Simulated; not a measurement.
**ZnCdSeS: the cell at several levels of theory**

How does the equilibrium cell of ZnCdSeS, database structure depend on the functional? It is relaxed with PBE, r2SCAN and PBEsol.

Code: an electronic-structure code. PAW datasets, plane waves, zero pressure. No spin polarisation and no zero-point or thermal motion.

### 1 The structure to begin with

It is trigonal, P3m1 (No. 156); a = 4.108 Å, c = 6.828 Å in the conventional setting, 24.94 Å³ an atom. Zn has 3 S at 2.46 Å and 1 Se at 2.49 Å; Cd has 1 S at 2.56 Å and 3 Se at 2.62 Å; Se has 1 Zn at 2.49 Å and 3 Cd at 2.62 Å; S has 3 Zn at 2.46 Å and 1 Cd at 2.56 Å.

The structure in full:

```cif
data_structure
_symmetry_space_group_name_H-M 'P3m1'
_symmetry_Int_Tables_number 156
_cell_length_a 4.1075
_cell_length_b 4.1075
_cell_length_c 6.8276
_cell_angle_alpha 90.000
_cell_angle_beta 90.000
_cell_angle_gamma 120.000
_cell_volume 99.76
loop_
_atom_site_label
_atom_site_type_symbol
_atom_site_symmetry_multiplicity
_atom_site_Wyckoff_symbol
_atom_site_fract_x
_atom_site_fract_y
_atom_site_fract_z
_atom_site_occupancy
Zn1 Zn 1 b 0.33333 0.66667 0.98950 1
Cd1 Cd 1 a 0.00000 0.00000 0.51697 1
Se1 Se 1 b 0.33333 0.66667 0.35357 1
S1 S 1 a 0.00000 0.00000 0.89196 1
```

### 2 PBE: cell and atoms

File input.yaml:

```yaml
crystal:
  lattice:
    - [4.1075228786, 0.0, 0.0]
    - [-2.0537614393, 3.5572191595, 0.0]
    - [0.0, 0.0, 6.827649]
  atoms:
    - { symbol: Zn, position: [0.33333333, 0.66666667, 0.989503] }
    - { symbol: Cd, position: [0.0, 0.0, 0.51697] }
    - { symbol: Se, position: [0.33333333, 0.66666667, 0.353565] }
    - { symbol: S, position: [0.0, 0.0, 0.891962] }
kpoints:
  mp_grid: { grid: [6, 6, 4] }
hamiltonian:
  xc: pbe
scf:
  occupations: { method: fermi_dirac, width: 0.02 }
relax:
  f_tol: 0.005
  cell: {}
output:
  write_density: true
  write_potential: true
  elf: true
  volumetric_format: npy
```

Started as:

```
dft run input.yaml --threads 2 --pin off --max-ram 2211MiB --backend cpu --events-out ev --progress --plain --runs-dir out
```

After this run come: r2SCAN: cell and atoms; PBEsol: cell and atoms.

Before running it: what results should come out? Wanted: for each run, a; c; volume; space group; SCF geometries.

The runs gave:

| level | a (Å) | c (Å) | volume (Å³/atom) | space group | SCF geometries |
| --- | --- | --- | --- | --- | --- |
| PBE | 4.090 | 6.827 | 24.725 | P3m1 | 5 |
| r2SCAN | 4.043 | 6.773 | 23.969 | P3m1 | 7 |
| PBEsol | 4.012 | 6.719 | 23.417 | P3m1 | 6 |

From the start to the first minimum the volume moved by -0.9 %. PBEsol gives the smallest cell and PBE the largest; they differ by 5.6 % in volume, a mean of 1.8 % in length.

Wall times with 4 atoms in the input: PBE relaxation, 19 s; PBEsol relaxation, 20 s; r2SCAN relaxation, 60 s. They ran on 2 threads of Arm Neoverse V1. Each time covers all that its run computed. The hosts were shared, so the times are rough. The program was a development build.
